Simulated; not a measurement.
Point defect: Cr on a Sn site in SnS2

Level of theory: DFT PBE, scalar-relativistic, plane waves, PAW. (420 eV cutoff, 2×2×2 k-mesh, shifted by half a step, Gaussian smearing of 0.01 eV, collinear spin)

Host crystal, relaxed:

```yaml
crystal:
  lattice:
    - [3.70312, 0.00000, 0.00000]
    - [-1.85156, 3.20700, 0.00000]
    - [0.00000, 0.00000, 6.82768]
  atoms:
    - { symbol: Sn, position: [0.00000, 0.00000, 0.00000] }
    - { symbol: S, position: [0.33333, 0.66667, 0.21645] }
    - { symbol: S, position: [0.66667, 0.33333, 0.78355] }
```

Supercell of 18 atoms, rows in host cell vectors: 0 -2 0; -1 0 1; -2 -1 -1. Atoms relax at the host's cell, keeping the symmetry that the supercell leaves at the site. The cell is small, so energies carry finite-size errors of tenths of an eV. The host's Kohn–Sham gap is 1.53 eV. Atoms are taken from and returned to the elements' standard states. Charged cells are corrected for image charges with the computed static dielectric tensor (mean 12.3) and aligned with the host's potential at far atoms (alignment terms reach 0.31 eV; the program doubts the alignment in some charges, where it is up to 0.31 eV). No band-filling term is added, and the Fermi level counts from the host's valence band top.

Defect: Cr on a Sn site set at (0.000, 0.000, 0.000) of the host cell. Before relaxation its nearest neighbours are 6 S at 2.60 Å.

```tsv
charge	E_f at the valence band top (eV)	over the neutral state (eV)	moment (μB)	largest move (Å)	atoms near the site
+1	0.31	0.05	1.00	0.21	2 S at 2.39 Å, 2 S at 2.40 Å, 2 S at 2.41 Å
0	0.26	0.00	2.00	0.18	4 S at 2.42 Å, 2 S at 2.43 Å
-1	0.75	0.49	3.00	0.15	6 S at 2.45 Å
```

Among the charges computed the stable one is 0 at the valence band top, changing to -1 at 0.49 eV. In charge +1 the extra carrier would gain by moving to a band edge of the host, so it isn't bound in the gap.

Timing: 7 of the runs behind this (inputs of 2 to 32 atoms) took 2.6 s to 2 min of wall time each (median 25 s), on 1 to 10 threads of various Intel Xeon processors (where recorded). For example: PBE single point, 2.6 s on 4 threads; PBE relaxation (3 runs), 74 s to 2 min each on 4 threads. Launch command of the longest: `dft run input.yaml --threads 4 --pin off --max-ram 10240MiB --backend cpu --events-out ev --progress --plain --runs-dir out`. Each time covers all that its run computed. Some machines were shared, and the program was a development build.
